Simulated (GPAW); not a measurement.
Runs of GPAW 26.7.0 on CdF2. Symmetry: Fm-3m, No. 225, cubic system. Conventional cell: a = 5.388 Å, b = 5.388 Å, c = 5.388 Å, α = 90.00°, β = 90.00°, γ = 90.00°. Around Cd (site symmetry m-3m) lie 8 F at 2.33 Å. Around F (site symmetry -43m) lie 4 Cd at 2.33 Å. 

| task | level | potentials or basis | cell | k mesh | cutoff (eV) | smearing | maxiter | optimizer | fmax | max steps | convergence | gap on the mesh (eV) | pressure (GPa) |
| --- | --- | --- | --- | --- | --- | --- | --- | --- | --- | --- | --- | --- | --- |
| relaxation of cell and atoms | PBEsol | PAW data sets generated in the run's folder for this functional, pw | relaxed | 9 × 9 × 9 | 800 | fermi-dirac 0.05 eV | 150 | BFGS | 0.02 eV/Å | 60 | density=1e-05 forces=0.0001 | (a) | 0.1 |
| dielectric tensor | PBE | GPAW PAW data sets (gpaw-data 1.2.1), pw | as given | 7 × 7 × 7 | 600 | fermi-dirac 0.001 eV | 150 | - | - | - | - | 3.13 | - |
| relaxation of cell and atoms | PBEsol | PAW data sets generated in the run's folder for this functional, pw | relaxed to 2 GPa | 9 × 9 × 9 | 800 | fermi-dirac 0.05 eV | 150 | BFGS | 0.02 eV/Å | 60 | density=1e-05 forces=0.0001 | 3.06 | 2.2 |
| relaxation of cell and atoms | PBEsol | PAW data sets generated in the run's folder for this functional, pw | relaxed to 20 GPa | 9 × 9 × 9 | 800 | fermi-dirac 0.05 eV | 150 | BFGS | 0.02 eV/Å | 60 | density=1e-05 forces=0.0001 | 3.43 | 20.0 |
| relaxation of cell and atoms | PBEsol | PAW data sets generated in the run's folder for this functional, pw | relaxed to 10 GPa | 9 × 9 × 9 | 800 | fermi-dirac 0.05 eV | 150 | BFGS | 0.02 eV/Å | 60 | density=1e-05 forces=0.0001 | (b) | 9.8 |
| relaxation of cell and atoms | PBEsol | PAW data sets generated in the run's folder for this functional, pw | relaxed to 5 GPa | 9 × 9 × 9 | 800 | fermi-dirac 0.05 eV | 150 | BFGS | 0.02 eV/Å | 60 | density=1e-05 forces=0.0001 | 3.13 | 5.0 |
| single point | PBE | GPAW PAW data sets (gpaw-data 1.2.1), pw | as given | 7 × 7 × 7 | 600 | fermi-dirac 0.05 eV | 120 | - | - | - | default | 3.13 | 4.9 |
| relaxation of cell and atoms | PBEsol | PAW data sets generated in the run's folder for this functional, pw | relaxed to 30 GPa | 9 × 9 × 9 | 800 | fermi-dirac 0.05 eV | 150 | BFGS | 0.02 eV/Å | 60 | density=1e-05 forces=0.0001 | 3.58 | 29.9 |

Alike in all rows: no spin polarisation.

Problem. Estimate the missing entries.

Solution. (a) 3.00; (b) 3.24.

Caveats: an odd mesh through Γ misses points on the zone boundary, where band edges often lie (some runs); the real-space grid changes only in steps as the cell moves (some runs); the long-wavelength limit can be off by several per cent where d states take part (some runs); the cutoff is short for stress and forces, so pressures can be off by a GPa or more (some runs).

A k mesh can miss the band edges, and the runs leave out spin-orbit coupling on Cd.

Timing: 8 timed runs behind this (inputs of 3 atoms) took 20 s to 22 min of wall time each (median 97 s), on one thread of Arm Neoverse V2 or Intel Xeon Platinum 8375C (Ice Lake). For example: PBE single point, 20 s; PBEsol cell relaxation (6 runs), 72 s to 2.1 min each. This isn't a like-for-like benchmark. The hosts were shared with other jobs, which can slow a run.
